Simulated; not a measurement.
Runs of the program on InTe. The structure is cubic, space group Fm-3m (No. 225). The conventional cell has a = 6.160 Å, b = 6.160 Å, c = 6.160 Å, α = 90.00°, β = 90.00°, γ = 90.00°. Te (site symmetry m-3m) has 6 In at 3.08 Å as nearest neighbours. In (site symmetry m-3m) has 6 Te at 3.08 Å as nearest neighbours.

| task | level | k mesh | smearing | points for each segment of the path | q mesh | atoms under strain | mesh quality | gap on the mesh (eV) | pressure (GPa) |
| --- | --- | --- | --- | --- | --- | --- | --- | --- | --- |
| single point | LDA | 8 × 8 × 8 | gaussian 0.1 eV | - | - | - | not flagged | none | (a) |
| single point | RPBE | 8 × 8 × 8 | gaussian 0.1 eV | - | - | - | not flagged | none | 4.7 |
| band structure | HSE06 | 4 × 4 × 4 | fermi-dirac 0.05 eV | 4 | - | - | coarse | none | 0.8 |
| phonons | PBEsol | 6 × 6 × 6 | fermi-dirac 0.05 eV | 8 | 2 × 2 × 2 | - | not flagged | none | - |
| elastic constants | PBEsol | 6 × 6 × 6 | fermi-dirac 0.05 eV | - | - | relaxed | not flagged | none | 0.0 |

Alike in all rows: potentials or basis built-in PAW; no spin polarisation; cell as given; cutoff (eV) 420.

Question: Fill in the values left out.

Answer: (a) -1.3.

Caveats: some runs use coarse meshes; the PAW data sets come from PBE, with cores solved anew for the run's functional, which leaves a small shift of forces and pressure; spin-orbit coupling is left out, which moves the levels of the heavy elements (some runs); the thresholds are loose for stress (some runs); the elastic tensor has a negative eigenvalue, so either the cell is unstable as it stands or the mesh is too thin (some runs).

A k mesh can miss the band edges, and the runs leave out spin-orbit coupling on In, Te.

A gap of «none» marks a metal or a gap under the smearing width.

Runs at the PBE level aren't shown here.

Wall times: LDA single point (2 atoms), 0.81 s; RPBE single point (2 atoms), 0.86 s; PBEsol elastic-constant run (2 atoms), 4.4 s; PBEsol phonon run, 17 s; HSE06 band structure (2 atoms), 81 s. They ran on 2 threads of Intel Xeon Platinum 8488C (Sapphire Rapids). Launch command: `dft run input.yaml --threads 2 --pin off --max-ram 5632MiB --backend cpu --events-out ev --progress --plain --runs-dir out`. The times give a sense of scale, and aren't a controlled comparison. The hosts were shared, so the times are rough. The program was a development build.
